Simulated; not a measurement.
CaMoO4: what a change of hamiltonian.pseudopotentials, scf.occupations.width, scf.occupations.method, basis.ecutwfc does

Level of theory: PBE, no spin polarisation, scalar-relativistic; plane waves to 420 eV (PAW set soft_2), k-mesh 6×6×6. These are the settings of the reference run.

Cell:

```xyz
12
Lattice="-2.6426 2.6426 5.7853 2.6426 -2.6426 5.7853 2.6426 2.6426 -5.7853" Properties=species:S:1:pos:R:3 pbc="T T T"
Ca    0.0000    0.0000    5.7853
Ca    2.6426    0.0000    2.8927
Mo    0.0000    0.0000    0.0000
Mo    0.0000    2.6426    2.8927
O     1.8721   -1.3552    4.8152
O     1.2874    3.4130    1.9226
O     1.3552   -0.7705    7.7079
O     0.7705    3.9977   -0.9701
O     1.8721    1.2874   -1.9226
O     1.2874    0.7705    0.9701
O     0.7705    1.3552    3.8628
O     1.3552    1.8721    6.7554
```

The reference run of this cell is solved again as a single point with these keys changed:

| key | reference run | changed run |
| --- | --- | --- |
| hamiltonian.pseudopotentials | not typed | {kind: nc} |
| scf.occupations.width | 0.02 | not typed |
| scf.occupations.method | gaussian | tetrahedron_uncorrected |
| basis.ecutwfc | 420 | not typed |

How does the changed run end?



```
            quantity  reference run  changed run
      pressure (GPa)            0.0         -0.1
largest force (eV/Å)           0.00         0.00
gap on the mesh (eV)           3.39         3.39
```

The Hamiltonian isn't the same, so energies aren't compared. It took 10 iterations.

Caveats: a single point, atoms not relaxed again; semilocal functionals make gaps too small and can close them.

Of two timed runs behind this (inputs of 12 atoms), the shorter took 17 s of wall time and the longer 22 s, on 8 threads of Intel Xeon Platinum 8259CL (Skylake/Cascade Lake). Among them: PBE cell relaxation, 22 s. Launch command: `dft run input.yaml --threads 8 --pin off --max-ram 14336MiB --backend cpu --events-out ev --progress --plain --runs-dir out`. The hosts were shared, and the program was a development build.
